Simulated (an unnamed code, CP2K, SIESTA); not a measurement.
SnSeS: programs and potentials compared

```
Sn Se S
1.0
     3.76020    0.00000    0.00000
    -1.88010    3.25643    0.00000
     0.00000    0.00000    6.36403
Sn Se S
1 1 1
Cartesian
  0.0000 2.1710 0.0487
  0.0000 0.0000 4.8221
  1.8801 1.0855 1.4933
```

The cell comes from a database or a generator and needn't be the stable form of this composition.

Alike in all runs: task band structure; functional LDA; k mesh 8 × 8 × 4; occupations fermi-dirac, width 0.05 eV; no spin polarisation; no spin-orbit coupling. LDA stands for any of its common fits. Pressure is positive in compression and, in plane waves, holds the error of the finite cutoff. Gaps are the smaller of the mesh's and the band path's.

| program and potentials | plane-wave cutoff (eV) | notes | band gap (eV) | pressure (GPa) | largest force (eV/Å) |
| --- | --- | --- | --- | --- | --- |
| SIESTA, files PseudoDojo sr-lda-0.4.1-standard, DZP (energy shift 0.003 Ry; two zetas on semicore shells) | - | atomic basis; 12 valence electrons an atom on average | 0.90 | -0.70 | 0.420 |
| unnamed code, all-electron LAPW, scalar-relativistic | - | - | 0.85 | -2.30 | 0.083 |
| CP2K, GTH_POTENTIALS Sn GTH-PADE-q4, Se GTH-PADE-q6, S GTH-PADE-q6; TZVP-MOLOPT-PBE-GTH basis | - | atomic basis; 5.33 valence electrons an atom on average | 0.85 | -2.44 | 0.140 |

Force on atom 2 (Se), eV/Å:

| program and potentials | x | y | z |
| --- | --- | --- | --- |
| SIESTA, files PseudoDojo sr-lda-0.4.1-standard, DZP (energy shift 0.003 Ry; two zetas on semicore shells) | 0.000 | 0.000 | -0.420 |
| unnamed code, all-electron LAPW, scalar-relativistic | 0.000 | 0.000 | 0.083 |
| CP2K, GTH_POTENTIALS Sn GTH-PADE-q4, Se GTH-PADE-q6, S GTH-PADE-q6; TZVP-MOLOPT-PBE-GTH basis | 0.000 | 0.000 | 0.140 |

The band gap spans 0.85 (unnamed code, all-electron LAPW, scalar-relativistic) to 0.90 eV (SIESTA, files PseudoDojo sr-lda-0.4.1-standard, DZP (energy shift 0.003 Ry; two zetas on semicore shells)), with all-electron results at 0.85. The pressure spans -2.44 (CP2K, GTH_POTENTIALS Sn GTH-PADE-q4, Se GTH-PADE-q6, S GTH-PADE-q6; TZVP-MOLOPT-PBE-GTH basis) to -0.70 GPa (SIESTA, files PseudoDojo sr-lda-0.4.1-standard, DZP (energy shift 0.003 Ry; two zetas on semicore shells)), with all-electron results at -2.30. Spin-orbit coupling, left out here, moves the band edges of heavy atoms. The paths' points differ, which is worth about 0.01 eV. Rows in atomic bases carry the error of their basis and grid, which can be large.

The functional is the same throughout but for its coding, so the spread measures potentials, basis and numerics; runs on potential files found faulty are left out.

Wall time of the runs with 3 atoms in the input: LDA band structure in the unnamed code, 25 s on 2 threads of Arm Neoverse V1. The hosts were shared with other jobs. The unnamed code was a development build.
